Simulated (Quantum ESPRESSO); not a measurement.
Wanted: the native input for a Quantum ESPRESSO 7.5 run.

```
Task                       : work function
Functional                 : PBE
Potentials or basis        : PseudoDojo 0.4.1 SR PBE standard
Cutoff                     : 1143 eV
Density cutoff             : 4572 eV
k mesh                     : 6 × 6 × 1
Occupations                : fermi-dirac, width 0.05 eV
Spin                       : no spin polarisation
Boundary across the vacuum : dipole
Tefield                    : yes
Dipfield                   : yes
Emaxpos                    : 0.9805
Eopreg                     : 0.039
Eamp                       : 0
Mixing mode                : local-TF
Mixing beta                : 0.3
Most SCF iterations        : 150
SCF threshold              : 6e-09 Ry
```

TiIn, a slab with vacuum:

```
CELL_PARAMETERS angstrom
2.98260 0.00000 0.00000
0.00000 2.98260 0.00000
0.00000 0.00000 25.66653
ATOMIC_POSITIONS crystal
Ti 0.50000 0.50000 0.29221
In 0.00000 0.00000 0.37533
Ti 0.50000 0.50000 0.45844
In 0.00000 0.00000 0.54156
Ti 0.50000 0.50000 0.62467
In 0.00000 0.00000 0.70779
```

One way to write it, as run:

pw.in

```
&CONTROL
  calculation = 'scf'
  prefix = 'pwscf'
  outdir = './tmp'
  pseudo_dir = './pseudo'
  tprnfor = .true.
  disk_io = 'low'
  tefield = .true.
  dipfield = .true.
/
&SYSTEM
  ibrav = 0
  celldm(1) = 8
  nat = 6
  ntyp = 2
  ecutwfc = 84
  nbnd = 49
  occupations = 'smearing'
  smearing = 'fd'
  degauss = 0.00367493
  edir = 3
  emaxpos = 0.9805
  eopreg = 0.039
  eamp = 0
/
&ELECTRONS
  conv_thr = 6d-09
  electron_maxstep = 150
  mixing_beta = 0.3
  mixing_mode = 'local-TF'
/
ATOMIC_SPECIES
Ti    47.8670 Ti.upf
In   114.8180 In.upf
CELL_PARAMETERS alat
  0.7045361534018   0.0000000000000   0.0000000000000
  0.0000000000000   0.7045361534018   0.0000000000000
  0.0000000000000   0.0000000000000   6.0628395946988
ATOMIC_POSITIONS crystal
Ti     0.5000000000    0.5000000000    0.2922093211
In     0.0000000000    0.0000000000    0.3753255927
Ti     0.5000000000    0.5000000000    0.4584418642
In     0.0000000000    0.0000000000    0.5415581358
Ti     0.5000000000    0.5000000000    0.6246744073
In     0.0000000000    0.0000000000    0.7077906789
K_POINTS automatic
6 6 1 0 0 0
```

pp_density.in

```
&INPUTPP
  prefix = 'pwscf'
  outdir = './tmp'
  filplot = 'density.dat'
  plot_num = 0
/
&PLOT
  nfile = 1
  filepp(1) = 'density.dat'
  iflag = 3
  output_format = 6
  fileout = 'density.cube'
/
```

pp_potential.in

```
&INPUTPP
  prefix = 'pwscf'
  outdir = './tmp'
  filplot = 'potential.dat'
  plot_num = 11
/
&PLOT
  nfile = 1
  filepp(1) = 'potential.dat'
  iflag = 3
  output_format = 6
  fileout = 'potential.cube'
/
```

pp_elf.in

```
&INPUTPP
  prefix = 'pwscf'
  outdir = './tmp'
  filplot = 'elf.dat'
  plot_num = 8
/
&PLOT
  nfile = 1
  filepp(1) = 'elf.dat'
  iflag = 3
  output_format = 6
  fileout = 'elf.cube'
/
```

Potentials or basis: PseudoDojo 0.4.1 SR PBE standard.

The run is started by

```console
$ OMP_NUM_THREADS=1 mpirun -n 2 pw.x -nk 2 -in pw.in > pw.out
$ OMP_NUM_THREADS=1 mpirun -n 1 pp.x -in pp_density.in > pp_density.out
$ OMP_NUM_THREADS=1 mpirun -n 1 pp.x -in pp_potential.in > pp_potential.out
$ OMP_NUM_THREADS=1 mpirun -n 1 pp.x -in pp_elf.in > pp_elf.out
```

Results of the run:

```json
{
 "Largest force": "0.369 eV/Å",
 "Band gap on the k mesh": "none (metal or under the smearing width)",
 "Dipole across the slab": "0.03 D",
 "Work function of the upper face": "4.09 eV",
 "Work function of the lower face": "4.21 eV"
}
```

Caveat: the k mesh is coarse.

It took 5.7 min on 2 MPI ranks on Arm Neoverse V2 (shared host), peak memory 0.82 GiB a rank.
